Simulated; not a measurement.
## Two runs on SnS

The cell is COD entry 1537798, as deposited and not checked against the literature; nothing was relaxed. The listed cell was then made from it by scaling, straining or moving an atom.

First run: DFT, PBE, PAW with the program's default frozen-core files, scalar-relativistic.

Command: `dft run input.yaml --threads 1 --pin off --max-ram 2048MiB --backend cpu --events-out ev --progress --plain --runs-dir out` The run took 5.5 s on 1 thread of Arm Neoverse V1, with other jobs on the host, peak memory 0.38 GiB.

```yaml
crystal:
  lattice:
    - [-0.058, 2.871, 2.871]
    - [2.871, -0.058, 2.871]
    - [2.871, 2.871, -0.058]
  atoms:
    - { symbol: Sn, position: [0.5, 0.5, 0.5] }
    - { symbol: S, position: [0.0, 0.0, 0.0] }
kpoints:
  mp_grid: { grid: [9, 9, 9] }
scf:
  occupations: { method: fermi_dirac, width: 0.03 }
hamiltonian:
  xc: pbe
  pseudopotentials: { kind: paw }
output:
  forces: true
  stress: true
  eigenvalues: true
  efg: { contact_densities: true }
  write_density: true
  write_potential: true
  elf: true
  volumetric_format: npy
```

Result: converged; pressure 1.41 GPa; gap on the k mesh 0.55 eV (the mesh can miss the band edges); 6 SCF iterations.

Spin–orbit coupling is left out, though it moves levels of the heavy atoms by tenths of an eV or more.

The input is then changed:

```diff
@@ -8,5 +8,5 @@
     - { symbol: S, position: [0.0, 0.0, 0.0] }
 kpoints:
-  mp_grid: { grid: [9, 9, 9] }
+  mp_grid: { grid: [4, 4, 4] }
 scf:
   occupations: { method: fermi_dirac, width: 0.03 }
@@ -19,7 +19,3 @@
   eigenvalues: true
   efg: { contact_densities: true }
-  write_density: true
-  write_potential: true
-  elf: true
-  volumetric_format: npy
```

(1) What does the second run give?

## Answers

(1) It converged; energy at zero smearing -22.4 meV/atom from the first run; pressure -0.26 GPa; gap on the k mesh 0.44 eV; 6 SCF iterations.
